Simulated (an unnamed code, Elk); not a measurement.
**Code against code: AlRu (Pm-3m)**

```xyz
2
Lattice="2.9916 0.0000 0.0000 0.0000 2.9916 0.0000 0.0000 0.0000 2.9916" Properties=species:S:1:pos:R:3 pbc="T T T"
Al    0.0000    0.0000    0.0000
Ru    1.4958    1.4958    1.4958
```

Cell and positions are as listed in the database, not relaxed. Both programs use LDA, scalar-relativistic bands, a 10×10×10 mesh for the density and a 16×16×16 mesh for the levels. Elk 11.2.3 with local patches: APW+lo, RKmax 7.5, extra and conduction local orbitals on the fine mesh. The unnamed code: LAPW with a basis error target of 1 meV/atom.

Task: How do the interband spectra along x compare, as means of ε₂ over windows of 3 eV (independent particles; Gaussian lines of σ = 0.15 eV in the unnamed code, Lorentzian lines of half width 0.11 eV in Elk)?

Result: 

```tsv
window (eV)	Elk	unnamed code	unnamed code/Elk
3 to 6	7.40	7.48	1.01
6 to 9	8.14	8.40	1.03
9 to 12	5.56	5.61	1.01
12 to 15	1.92	1.89	0.98
15 to 18	1.03	1.00	0.97
```

Lorentzian tails move some weight between windows, most of all next to a gap or a strong peak.

Task: And the Drude plasma energy along x?

Result: Elk's sum at the mesh points (smearing 0.11 eV) gives 7.81 eV, the unnamed code's at the mesh points (smearing 0.027 eV) 8.60 eV, and a sum over the unnamed code's slopes with each state quadratic over its cell 7.95 eV. Sums at mesh points hang on mesh and smearing, so their spread is mostly sampling and not basis.

Known limits: cell far from its zero-pressure volume under this functional; these sums move with the mesh, by several per cent and more for small sheets.

Wall-clock with 2 atoms in the input: LDA band structure in the unnamed code, 66 s, on one thread of Arm Neoverse V2. Time covers all that its run computed. The hosts were shared with other jobs. The unnamed code was a development build.
